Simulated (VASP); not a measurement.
# Settings for GaP: self-consistent run

GaP, P1 (no. 1), 32 atoms in the cell. PBE; PAW potentials Ga_d, P (PBE set). VASP 6.6.1.

Wanted: energy within 2 meV/atom; forces within 0.01 eV/Å.

What the run is for: forces in a large cell; Cell repeated: 2 × 2 × 2; Program: vasp_std.

POSCAR:
```
GaP
1.0
    3.8860303510      2.2436006692     12.8616202006
   -3.8860303510      2.2436006692     12.8616202006
    0.0000000000     -4.4872013384     12.8616202006
Ga P
16 16
Direct
    0.2862690000      0.2865180000      0.2763140000
    0.2908780000      0.2750090000      0.7784600000
    0.2821500000      0.7845310000      0.2846570000
    0.2865530000      0.7768100000      0.7865480000
    0.7785710000      0.2833530000      0.2883060000
    0.7813870000      0.2850850000      0.7787820000
    0.7846990000      0.7782250000      0.2833950000
    0.7838370000      0.7793650000      0.7785850000
    0.2170900000      0.2218570000      0.2135410000
    0.2199240000      0.2152180000      0.7164660000
    0.2132500000      0.7177840000      0.2230220000
    0.2179560000      0.7160210000      0.7172440000
    0.7179140000      0.2150370000      0.2212510000
    0.7231940000      0.2184050000      0.7081050000
    0.7098690000      0.7253560000      0.2187390000
[... 4 lines left out ...]
    0.4687970000      0.9705820000      0.9749660000
    0.9706470000      0.4740890000      0.4711510000
    0.9726610000      0.4741760000      0.9643420000
    0.9723880000      0.9661300000      0.4748630000
    0.9795580000      0.9656910000      0.9719400000
    0.0225830000      0.0365770000      0.0277810000
    0.0283870000      0.0250550000      0.5319400000
    0.0308680000      0.5244890000      0.0302240000
    0.0262510000      0.5266140000      0.5288370000
    0.5267520000      0.0258050000      0.0338170000
    0.5278650000      0.0263450000      0.5321600000
    0.5283300000      0.5333260000      0.0236400000
    0.5287740000      0.5242720000      0.5326030000
```

The series start from Plane-wave cutoff (eV): 330; Projection operators (LREAL): Auto, ROPT -0.00025; Electronic threshold (eV): 1e-5; Parallel layout: defaults; Program: vasp_std; Bands a block (NSIM): NSIM=4; Data layout and linear algebra: defaults. Each series keeps the choices made before it, and each single choice may use up half of a tolerance.

## Plane-wave cutoff (eV)

| Plane-wave cutoff (eV) | Energy less reference (meV/atom) | Forces, largest deviation (eV/Å) | SCF iterations | Time (s) |
|---|---|---|---|---|
| 260 | 11.2 | 0.022 | 16 | 50 |
| 280 | 3.9 | 0.016 | 16 | 65 |
| 330 | 0.2 | 0.006 | 15 | 62 |
| 370 | 0.2 | 0.004 | 16 | 66 |
| 460 (reference) | 0.0 | 0.000 | 16 | 77 |

Chosen: 370, the loosest value from which every tighter one stays within half of the tolerance.

## Projection operators (LREAL)

| Projection operators (LREAL) | Energy less reference (meV/atom) | Forces, largest deviation (eV/Å) | SCF iterations |
|---|---|---|---|
| Auto, ROPT -0.005 | 1.5 | 0.080 | 15 |
| Auto, ROPT -0.002 | 1.1 | 0.030 | 16 |
| Auto, ROPT -0.001 | 1.5 | 0.011 | 15 |
| Auto, ROPT -0.0005 | 0.0 | 0.002 | 16 |
| Auto, ROPT -0.00025 | -0.3 | 0.002 | 16 |
| Auto, ROPT -0.0001 (reference) | 0.0 | 0.000 | 16 |

Chosen: Auto, ROPT -0.0005.

A joint check of all choices isn't shown.

## The input

INCAR:
```
SYSTEM = GaP
GGA      = PE             ! functional
ISMEAR   = 0              ! smearing method
SIGMA    = 0.03           ! smearing width, eV
LWAVE    = .False.        ! write WAVECAR
LCHARG   = .False.        ! write CHGCAR
ISIF     = 2              ! what is computed and relaxed
ISYM     = 0            
PREC     = Accurate       ! precision mode
LASPH    = .True.         ! aspherical terms in the spheres
LREAL    = Auto         
ALGO     = Normal         ! electronic algorithm
EDIFF    = 1E-5           ! SCF threshold, eV
NELM     = 120            ! most SCF steps
GGA_COMPAT= .False.      
ENCUT    = 370            ! plane-wave cutoff, eV
EFERMI   = MIDGAP       
ROPT     = -0.0005 -0.0005
NSIM     = 4             
```

KPOINTS:
```
k-points
0
Gamma
  1 1 1
```

Commands:
```
cat potpaw_PBE.64/Ga_d/POTCAR potpaw_PBE.64/P/POTCAR > POTCAR
mpirun -np 8 vasp_std > vasp.out
```

Limits: Only the k mesh 1 × 1 × 1 was run, so its error is untested.

The chosen input took VASP 6.6.1 54 s on 8 cores (Intel Xeon 6975P-C (Granite Rapids)), a shared host.

## An input that fails: Gamma-only program on a mesh of k points

VASP's message: You are using the Gamma-point-only version with more than one k-point or some other non-Gamma k-point.

k mesh: 1 × 1 × 1 becomes 2 × 2 × 2.

Changes against the starting input:
```
- NELM = 120
+ NELM = 94
- vasp_std
+ vasp_gam
(KPOINTS)
-k-points
+Automatic mesh
-  1 1 1
+  2 2 2
+  0 0 0
```
